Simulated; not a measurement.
A plane-wave DFT run (scalar-relativistic PAW potentials unless the input names others): input and command.

```yaml
crystal:
  lattice:
    - [-1.9089353641, 1.9089353641, 5.5297142583]
    - [1.9089353641, -1.9089353641, 5.5297142583]
    - [1.9089353641, 1.9089353641, -5.5297142583]
  atoms:
    - { symbol: Ti, position: [0.0, 0.0, 0.0] }
    - { symbol: Ti, position: [0.75, 0.25, 0.5] }
    - { symbol: O, position: [0.2052765759, 0.2052765759, 0.0] }
    - { symbol: O, position: [0.9552765759, 0.4552765759, 0.5] }
    - { symbol: O, position: [0.5447234241, 0.0447234241, 0.5] }
    - { symbol: O, position: [0.7947234241, 0.7947234241, 0.0] }
basis:
  ecutwfc: 420
kpoints:
  mp_grid: { grid: [8, 8, 8] }
hamiltonian:
  xc: pbe
  hubbard: { sites: [{ species: Ti, l: d, u_eff: 4.0 }] }
  pseudopotentials: { kind: nc }
scf:
  occupations: { method: gaussian, width: 0.05 }
  max_iter: 60
output:
  forces: true
  eigenvalues: true
  stress: true
magnetization:
  spin_polarized: true
  spin_orbit: true
```

```bash
dft run input.yaml --threads 1 --pin off --max-ram 2560MiB --backend cpu --events-out ev --progress --plain --runs-dir out
```

What will the program do with this input?

The program refuses it, because of spin-orbit coupling on scalar files and without noncollinear: true (magnetization: not typed → {"spin_polarized": true, "spin_orbit": true}; hamiltonian.pseudopotentials: not typed → {"kind": "nc"}). Without those keys it is accepted.

Abridged log:
```
Error: 2 input errors — fix all and re-run
  1. inconsistent input (magnetization.spin_orbit, magnetization.noncollinear): true requires noncollinear: true — spin–orbit coupling acts on 2-spinor wavefunctions; set both flags
  2. inconsistent input (magnetization.spin_orbit, hamiltonian.pseudopotentials.kind): true requires a fully-relativistic hamiltonian.pseudopotentials.kind (nc_fr or paw_fr), or kind: all_electron without datasets and paw, which then solves Dirac's equation on LAPW. paw_fr resolves this project's PAW files (source: dft) by j as it reads them
```